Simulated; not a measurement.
The system is TaBe2.

```
Ta Be
1.0
     0.00000    3.25587    3.25587
     3.25587    0.00000    3.25587
     3.25587    3.25587    0.00000
Ta Be
2 4
Direct
  0.00000 0.00000 0.00000
  0.25000 0.25000 0.25000
  0.62500 0.62500 0.62500
  0.12500 0.62500 0.62500
  0.62500 0.62500 0.12500
  0.62500 0.12500 0.62500
```

The cell comes from a database or a generator and needn't be the stable form of this composition.

```yaml
Program: an electronic-structure code
Task: single point
Functional: PBE
Potentials_or_basis: built-in PAW
Cutoff: "420 eV (not typed: the program's choice for these potentials)"
k_mesh: 7 × 7 × 7
Occupations: fermi-dirac, width 0.05 eV
Spin: no spin polarisation
```

On this cell: pressure 0.6 GPa; largest force zero by symmetry; band gap on the k mesh none (metal or under the smearing width).

The same run follows on a disturbed copy (atoms moved at random, drawn with an rms of 0.05 Å):

```xyz
6
Lattice="0.0000 3.2559 3.2559 3.2559 0.0000 3.2559 3.2559 3.2559 0.0000" Properties=species:S:1:pos:R:3 pbc="T T T"
Ta   -0.0217    0.0618    0.0223
Ta    1.6720    1.6473    1.6245
Be    4.0974    4.0512    4.0575
Be    4.0733    2.5115    2.4128
Be    2.4090    2.4614    4.0658
Be    2.3803    4.0779    2.4673
```

Q: What does the disturbed cell give?

A: The energy (extrapolated to zero smearing) moves by +13.3 meV/atom; pressure 1.0 GPa; largest force 0.812 eV/Å; band gap on the k mesh none (metal or under the smearing width).

Forces in eV/Å, atoms in the order of the input:
```
Ta   0.473 -0.525 -0.318
Ta  -0.758  0.262  0.129
Be  -0.273  0.328  0.103
Be  -0.089 -0.289  0.183
Be   0.247  0.048  0.039
Be   0.400  0.177 -0.136
```

Stress tensor (GPa, compression positive):
```
 1.02  0.06  0.07
 0.06  0.95 -0.23
 0.07 -0.23  1.09
```

Cost: of two timed runs behind this (PBE single point; inputs of 6 atoms), the shorter took 1.2 s of wall time and the longer 15 s, on 2 threads of Intel Xeon at 2.8 GHz (Skylake/Cascade Lake). Launch command: `dft run input.yaml --threads 2 --pin off --max-ram 5120MiB --backend cpu --events-out ev --progress --plain --runs-dir out`. The hosts were shared, and the program was a development build.
